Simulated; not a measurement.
Runs of the program on CuS. Symmetry: F-43m, No. 216, cubic system. The conventional cell has a = 5.160 Å, b = 5.160 Å, c = 5.160 Å, α = 90.00°, β = 90.00°, γ = 90.00°. Cu (site symmetry -43m) has 4 S at 2.23 Å as nearest neighbours. Around S (site symmetry -43m) lie 4 Cu at 2.23 Å. Measurements of this composition are mostly on another form, of space group No. 194.

| level | U | cell | hubbard projectors | double counting | target pressure (GPa) | gap on the mesh (eV) | pressure (GPa) | relaxed volume (Å³/atom) |
| --- | --- | --- | --- | --- | --- | --- | --- | --- |
| r2SCAN+U | Cu d U = 4 eV | relaxed | ortho-atomic (the default) | fll (the default) | - | none | 0.0 | (a) |
| r2SCAN | - | relaxed | - | - | - | none | 0.0 | 17.24 |
| r2SCAN+U | Cu d U = 5 eV | relaxed | ortho-atomic (the default) | fll (the default) | - | none | 0.0 | 17.43 |
| r2SCAN | - | relaxed to 5 GPa | - | - | 5 | none | 5.0 | - |
| r2SCAN+U | Cu d U = 6 eV | relaxed | ortho-atomic (the default) | fll (the default) | - | none | 0.0 | 17.49 |
| r2SCAN+U | Cu d U = 8 eV | relaxed | ortho-atomic (the default) | fll (the default) | - | none | 0.0 | 17.65 |
| r2SCAN+U | Cu d U = 1 eV | relaxed | ortho-atomic (the default) | fll (the default) | - | none | 0.0 | 17.26 |
| r2SCAN+U | Cu d U = 3 eV | relaxed | ortho-atomic (the default) | fll (the default) | - | none | 0.0 | (b) |
| r2SCAN | - | relaxed to 10 GPa | - | - | 10 | none | 10.0 | - |
| r2SCAN | - | relaxed | - | - | 0 | none | 0.0 | 17.24 |
| r2SCAN+U | Cu d U = 2 eV | relaxed | ortho-atomic (the default) | fll (the default) | - | none | 0.0 | 17.29 |
| r2SCAN | - | relaxed to 30 GPa | - | - | 30 | none | 30.0 | - |

Alike in all rows: task relaxation of cell and atoms; potentials or basis built-in PAW; no spin polarisation; k mesh 9 × 9 × 9; cutoff (eV) 500; smearing fermi-dirac 0.05 eV.

Task: Fill in the values left out.

Result: (a) 17.38; (b) 17.33.

Caveats: the plane-wave basis is chosen anew once the cell has moved, so the energies of steps on either side of that aren't comparable; the run has no spin polarisation; the PAW data sets come from PBE, with cores solved anew for the run's functional, which leaves a small shift of forces and pressure; U without spin polarisation on a metal has little footing (some runs); the volume moved by over 15 % (some runs).

A gap of «none» marks a metal or a gap under the smearing width.

Wall-clock times with 2 atoms in the input: r2SCAN+U cell relaxation (7 runs), 8.2 to 10 s each; r2SCAN cell relaxation (5 runs), 7.4 to 26 s each. They ran on 2 threads of Arm Neoverse V1 or Intel Xeon 6975P-C (Granite Rapids). Launch command: `dft run input.yaml --threads 2 --pin off --max-ram 5632MiB --backend cpu --events-out ev --progress --plain --runs-dir out`. Each time covers all that its run computed. The hosts were shared, so the times are rough. The program was a development build.
